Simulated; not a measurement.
# TaRu: a tetragonal deformation path

An exercise on one series of results from a longer session: the logs are not shown, and one member is left open.

Method: DFT PBEsol, scalar-relativistic, plane waves, PAW.

2 further runs of the same task are left out: 2 set aside as unsound or not needed. Runs told in other sessions of the task aren't counted.

### The system as given

Symmetry: Pm-3m, No. 221, cubic system. Conventional cell: a = 3.140 Å, b = 3.140 Å, c = 3.140 Å, α = 90.00°, β = 90.00°, γ = 90.00°. Ta (site symmetry m-3m) has 8 Ru at 2.72 Å in its first shell of neighbours. Ru (site symmetry m-3m) has 8 Ta at 2.72 Å in its first shell of neighbours.

As a file:

```cif
data_structure
_symmetry_space_group_name_H-M 'P 1'
_symmetry_Int_Tables_number 1
_cell_length_a 3.1398
_cell_length_b 3.1398
_cell_length_c 3.1398
_cell_angle_alpha 90.000
_cell_angle_beta 90.000
_cell_angle_gamma 90.000
_cell_volume 30.95
loop_
_atom_site_label
_atom_site_type_symbol
_atom_site_fract_x
_atom_site_fract_y
_atom_site_fract_z
_atom_site_occupancy
Ta1 Ta 0.50000 0.50000 0.50000 1
Ru1 Ru 0.00000 0.00000 0.00000 1
```

This cell was relaxed beforehand with the same method: volume 15.48 Å³/atom, gap on the mesh none (metal).

The first run:

input.yaml

```yaml
crystal:
  lattice:
    - [3.1398067985, 0.0, 0.0]
    - [0.0, 3.1398067985, 0.0]
    - [0.0, 0.0, 3.1398067985]
  atoms:
    - { symbol: Ta, position: [0.5, 0.5, 0.5] }
    - { symbol: Ru, position: [0.0, 0.0, 0.0] }
basis:
  ecutwfc: 420
kpoints:
  mp_grid: { grid: [22, 22, 22] }
hamiltonian:
  xc: pbesol
scf:
  occupations: { method: gaussian, width: 0.15 }
output:
  forces: true
  stress: true
  eigenvalues: true
  write_density: true
  write_potential: true
  elf: true
  volumetric_format: npy
```

Run with:

```console
$ dft run input.yaml --threads 1 --pin off --max-ram 2560MiB --backend cpu --events-out ev --progress --plain --runs-dir out
```

Among the steps run: Zero of the scan; At ρ = 0.707; ρ = 1.414; ρ = 0.850; Point ρ = 1.200; At ρ = 0.780; Point ρ = 1.300; Point ρ = 0.920; ρ = 1.100; ρ = 0.650; Point ρ = 1.500; ρ = 0.960; Point ρ = 1.050.

One table of the session follows, with a row left open; its other results are not shown here.

Collected from the runs (energy zero: the undisturbed cell):

```
    ρ  ΔE (meV/atom)  pressure (GPa)
0.650          944.4            23.2
0.707              ?               ?
0.780          269.1             5.2
0.850           70.1             1.5
0.920           -3.1             0.3
0.960           -6.1             0.1
1.000            0.0             0.1
1.050          -14.2             0.0
1.100          -30.5             0.1
1.200           -5.6             0.5
1.300           73.3             0.4
1.414          157.0            -0.2
1.500          227.8             0.1
```

**Question.** Estimate the row for ρ = 0.707.

Worked estimate for «ΔE (meV/atom)». A straight line through the neighbours (0.650, 944.4) and (0.780, 269.1) gives 944.4 + (269.1 − 944.4) × (0.707 − 0.650) / (0.780 − 0.650) = 648.3; a parabola fitted to 3 rows on both sides gives 599.4.

The run gave: ΔE (meV/atom): 597.1; pressure (GPa): 13.4. In «ΔE (meV/atom)» the line misses by +51.2 and the parabola by +2.3.

Wall-clock times with 2 atoms in the input, where recorded: PBEsol cell relaxation, 7.7 s on one thread of Intel Xeon 6975P-C (Granite Rapids); PBEsol single point (13 runs), 8.6 to 25 s each on one thread of Intel Xeon Platinum 8488C (Sapphire Rapids). Each time covers all that its run computed. The hosts were shared, so the times are rough. The program was a development build.
